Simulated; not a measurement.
Level of theory: DFT, PBE, PAW with the program's default frozen-core files, scalar-relativistic.

Each compound is held at the geometry listed; prototypes and MP cells needn't be known phases (conventional cell, sites, settings):

ZrNi: Cmcm, a = 3.27 Å, b = 9.94 Å, c = 4.10 Å, α = 90.00°, β = 90.00°, γ = 90.00°; Zr 4c (0.500 0.861 0.250), Ni 4c (0.500 0.582 0.250); COD 2310219, reported; 11×11×8 k mesh, smearing 0.05 eV, cell moment 0.0 μB from parallel starts
NiO2: R-3m, a = 2.80 Å, b = 2.80 Å, c = 20.92 Å, α = 90.00°, β = 90.00°, γ = 120.00°; Ni 3a (0.000 0.000 0.000), O 6c (0.667 0.333 0.955); MP-relaxed cell mp-35925; 11×11×11 k mesh, smearing 0.03 eV, no spin
GdNi: Cmcm, a = 3.76 Å, b = 10.33 Å, c = 4.24 Å, α = 90.00°, β = 90.00°, γ = 90.00°; Gd 4c (0.500 0.640 0.250), Ni 4c (0.500 0.929 0.250); COD 1523164, reported; 12×12×10 k mesh, smearing 0.08 eV, cell moment 14.4 μB from parallel starts
Ga3Ni2: P-3m1, a = 4.05 Å, b = 4.05 Å, c = 4.89 Å, α = 90.00°, β = 90.00°, γ = 120.00°; Ga 1a (0.000 0.000 0.000), Ga 2d (0.333 0.667 0.625), Ni 2d (0.333 0.667 0.138); COD 7221118, reported, may be off; 9×9×6 k mesh, smearing 0.05 eV, cell moment 0.0 μB from parallel starts
AlNi: Pm-3m, a = 2.88 Å, b = 2.88 Å, c = 2.88 Å, α = 90.00°, β = 90.00°, γ = 90.00°; Al 1a (0.000 0.000 0.000), Ni 1b (0.500 0.500 0.500); COD 9008802, reported; 13×13×13 k mesh, smearing 0.05 eV, cell moment 0.0 μB from parallel starts

Semilocal functionals without a Hubbard term describe localised f shells poorly; where the shell is localised, the real material differs.

Semilocal functionals give too small gaps and can close them; gaps under 0.4 eV may also close off the mesh.

No spin–orbit coupling, which matters for the heavy atoms here.

The table gives the Bader charge on Ni.

```
      compound   charge      gap
   ZrNi (Cmcm)        ?     none
   NiO2 (R-3m)  +1.43 e  1.31 eV
   GdNi (Cmcm)  -1.16 e     none
Ga3Ni2 (P-3m1)  -0.43 e     none
  AlNi (Pm-3m)        ?     none
```

What belongs in the row "ZrNi (Cmcm)", column "charge"?

-1.31 e.

What belongs in the row "AlNi (Pm-3m)", column "charge"?

-1.71 e.

Timing: 5 timed runs behind this (inputs of 2 to 5 atoms) took 17 s to 4 min of wall time each (median 40 s), on 1 to 2 threads (processor not recorded). The program was a development build.
